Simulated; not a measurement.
P on a Ti site in TiO2

Level of theory: PBE, collinear spin where a state has unpaired electrons to hold, scalar-relativistic; plane waves to 420 eV (PAW set soft_2), k-mesh 2×2×2 shifted by half a step.

The relaxed host crystal (Kohn–Sham gap 2.12 eV over the whole zone):

```
CELL_PARAMETERS angstrom
-1.89960 1.89960 4.84887
1.89960 -1.89960 4.84887
1.89960 1.89960 -4.84887
ATOMIC_POSITIONS crystal
Ti 0.00000 0.00000 0.00000
Ti 0.75000 0.25000 0.50000
O 0.95648 0.45648 0.50000
O 0.20648 0.20648 0.00000
O 0.54352 0.04352 0.50000
O 0.79352 0.79352 0.00000
```

Supercell of 30 atoms, rows of the matrix [[-1,0,-2],[0,-2,-1],[-1,1,1]] times the cell vectors; P on a Ti site at (0.000, 0.000, 0.000) in fractions of the cell above. Atoms are relaxed at the host's cell; charged cells sit in a uniform background.

Distances from the P atom (Å), by shell of the perfect crystal:

| shell | perfect crystal | charge +1 | charge 0 |
| --- | --- | --- | --- |
| 6 O | 1.96 (1.95 to 2.00) | 1.75 (1.73 to 1.76) | 1.75 (1.73 to 1.76) |

```json
{"charge": "+1", "moment of the cell (μB)": "0.00", "moment on P (μB)": "0.00", "gap of the cell on the mesh (eV)": "2.23", "carriers": "none in the bands"}
{"charge": "0", "moment of the cell (μB)": "0.50", "moment on P (μB)": "0.00", "gap of the cell on the mesh (eV)": "0.00", "carriers": "in a band of the host or near its edge"}
```

On this mesh the host's own supercell has a gap of 2.32 eV.

At charge 0 a carrier lies in a band of the host or at its edge (levels aligned by the semicore states), so it isn't shown to be bound to the defect (semilocal functionals spread carriers too far and can miss a bound one), and no level is taken from that state.

No formation energy is given, since the neutral cell holds a carrier in a band.

Caveats: semilocal functionals make gaps too small, which shifts levels too; small supercell, so energies and levels can be off by tenths of an eV; the atoms kept the symmetry of the start, so a distorted state could lie lower.

Time and hardware: 6 of the runs behind this took 3.3 s to 2.2 min of wall time each (median 25 s), on 8 threads of Arm Neoverse V1. Of these: PBE single point (30 atoms), 3.3 s; PBE cell relaxation (6 atoms), 10 s; PBE phonon run, 60 s; PBE relaxation (2 runs, 30 atoms), 39 s to 2.2 min each. Launch command: `dft run input.yaml --threads 8 --pin off --max-ram 16384MiB --backend cpu --events-out ev --progress --plain --runs-dir out`. This isn't a like-for-like benchmark. The machines were shared with other jobs. The program was a development build.
